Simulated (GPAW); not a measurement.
## MoSe2: relaxation of cell and atoms with revPBE+D3

The system is MoSe2.

```
CELL_PARAMETERS angstrom
3.28800 0.00000 0.00000
-1.64400 2.84749 0.00000
0.00000 0.00000 12.90000
ATOMIC_POSITIONS crystal
Mo 0.66667 0.33333 0.75000
Mo 0.33333 0.66667 0.25000
Se 0.66667 0.33333 0.37500
Se 0.33333 0.66667 0.62500
Se 0.33333 0.66667 0.87500
Se 0.66667 0.33333 0.12500
```

| Item | Value |
| --- | --- |
| Program | GPAW 26.7.0 |
| Task | relaxation of cell and atoms |
| Functional | revPBE |
| Dispersion | D3 |
| Potentials or basis | the program's PAW data sets (release 1.2.1) made for this functional |
| Cutoff | 600 eV |
| Basis | pw |
| k mesh | 6 × 6 × 2 |
| Occupations | fermi-dirac, width 0.05 eV |
| Spin | no spin polarisation |
| Target pressure | 10 GPa |
| Maxiter | 150 |
| Optimizer | BFGS |
| Fmax | 0.02 eV/Å |
| Max steps | 100 |
| Target pressure | 10 GPa |

```
Relaxed volume                                         : 17.55 Å³/atom
Relaxed cell                                           : a = 3.196 Å, b = 3.196 Å, c = 11.905 Å, α = 90.00°, β = 90.00°, γ = 120.00°
Space group after relaxing (to 0.05 Å)                 : P6_3/mmc (No. 194)
Energy change on relaxing (the enthalpy is what falls) : +51.9 meV/atom
Ionic steps                                            : 13
Pressure after relaxing                                : 10.0 GPa
Band gap on the k mesh                                 : 0.34 eV, indirect (least direct gap 1.24 eV)
Dispersion energy per atom                             : -0.606 eV
```

Forces in eV/Å, atoms in the order of the input:
```
Mo   0.000  0.000  0.000
Mo   0.000  0.000  0.000
Se   0.000  0.000  0.002
Se   0.000  0.000 -0.002
Se   0.000  0.000  0.002
Se   0.000  0.000 -0.002
```

Stress tensor (GPa, compression positive):
```
 9.95  0.00  0.00
 0.00  9.95  0.00
 0.00  0.00 10.03
```

The path:
```csv
step,energy change (eV),largest force (eV/Å),pressure (GPa),volume (Å³)
1,0.0000,1.1061,5.75,120.78
2,-0.0490,0.8398,4.86,120.32
3,-0.0688,0.2221,2.03,116.95
4,-0.0013,0.4220,2.34,114.80
5,0.2162,0.5173,5.43,109.36
6,0.3312,0.2685,8.70,106.70
7,0.3572,0.0675,10.91,105.91
8,0.3437,0.1980,11.38,105.98
9,0.3197,0.3560,11.77,106.03
10,0.3060,0.4101,11.73,105.79
11,0.3124,0.2496,11.03,105.37
12,0.3106,0.0726,10.25,105.32
13,0.3112,0.0022,9.98,105.30
```

Final structure:
```
CELL_PARAMETERS angstrom
3.19575 0.00000 0.00000
-1.59787 2.76760 0.00000
0.00000 0.00000 11.90545
ATOMIC_POSITIONS crystal
Mo 0.66667 0.33333 0.75000
Mo 0.33333 0.66667 0.25000
Se 0.66667 0.33333 0.39093
Se 0.33333 0.66667 0.60907
Se 0.33333 0.66667 0.89093
Se 0.66667 0.33333 0.10907
```

Levels at points of the mesh, in eV from the valence-band top:
```
           k point  band 22  band 23  band 24  band 25  band 26  band 27  band 28  band 29  band 30  band 31
(0.00, 0.00, 0.00)    -1.73    -1.61    -1.61    -0.23     0.00     2.31     2.31     2.33     2.33     2.51
(0.00, 0.00, 0.50)    -1.69    -1.69    -1.69    -0.06    -0.06     2.30     2.30     2.30     2.30     2.73
(0.50, 0.50, 0.00)    -2.53    -1.69    -1.61    -1.46    -0.86     1.49     1.57     1.59     2.24     2.44
(0.50, 0.50, 0.50)    -2.92    -1.53    -1.53    -1.24    -1.24     1.52     1.52     1.94     1.94     3.11
```

Wall time 11 min on 1 thread of Arm Neoverse V1 (shared host), peak memory 0.36 GiB.

Caveat: the k mesh is coarse; the real-space grid changes only in steps as the cell moves. A k mesh can miss the band edges.
